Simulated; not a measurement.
**MgO, one cell by several methods**

```yaml
crystal:
  lattice:
    - [0.00000, 2.13515, 2.13515]
    - [2.13515, 0.00000, 2.13515]
    - [2.13515, 2.13515, 0.00000]
  atoms:
    - { symbol: Mg, position: [0.00000, 0.00000, 0.00000] }
    - { symbol: O, position: [0.50000, 0.50000, 0.50000] }
```

Atom numbers follow the list: Mg1, O2.

The structure is an experimental refinement, used without relaxation. It was measured hot, at 1305 K.

All numbers are computed: DFT, r2SCAN, PAW with the program's default frozen-core files, scalar-relativistic; DFT, r2SCAN, all-electron LAPW, scalar-relativistic.

For PAW: a Γ-centred 11×11×11 k mesh, Fermi–Dirac smearing of 0.01 eV, cutoff 500 eV, no spin polarisation; the PAW files were made with PBE, and the program remakes their frozen cores for this functional. LAPW targets a basis error of 1 meV/atom. The runs share mesh, smearing and spin set-up. Plane-wave (PAW) pressures include the program's estimate of the Pulay term.

Stress and pressure are positive in compression.

Levels count from the top of the valence band.

PAW results:

```json
{"quantity": "pressure (GPa)", "PAW": "-7.07"}
{"quantity": "band gap (eV)", "PAW": "5.222"}
{"quantity": "highest filled level at L (eV)", "PAW": "-0.628"}
{"quantity": "lowest empty level at L (eV)", "PAW": "8.554"}
{"quantity": "highest filled level at W (eV)", "PAW": "-1.695"}
{"quantity": "lowest empty level at W (eV)", "PAW": "12.410"}
{"quantity": "highest filled level at X (eV)", "PAW": "-1.309"}
{"quantity": "lowest empty level at X (eV)", "PAW": "9.980"}
```

Problem. What does LAPW (all electrons) give for the same quantities?

Solution. 
| quantity | LAPW |
| --- | --- |
| pressure (GPa) | -7.13 |
| band gap (eV) | 5.224 |
| highest filled level at L (eV) | -0.626 |
| lowest empty level at L (eV) | 8.555 |
| highest filled level at W (eV) | -1.695 |
| lowest empty level at W (eV) | 12.420 |
| highest filled level at X (eV) | -1.309 |
| lowest empty level at X (eV) | 9.991 |

Time and hardware: of two timed runs behind this (inputs of 2 atoms), the shorter took 4.5 s of wall time and the longer 9.3 s, on one thread of Arm Neoverse V1. Launch command: `dft run input.yaml --threads 1 --pin off --max-ram 2048MiB --backend cpu --events-out ev --progress --plain --runs-dir out`. The hosts were shared with other jobs. The program was a development build.
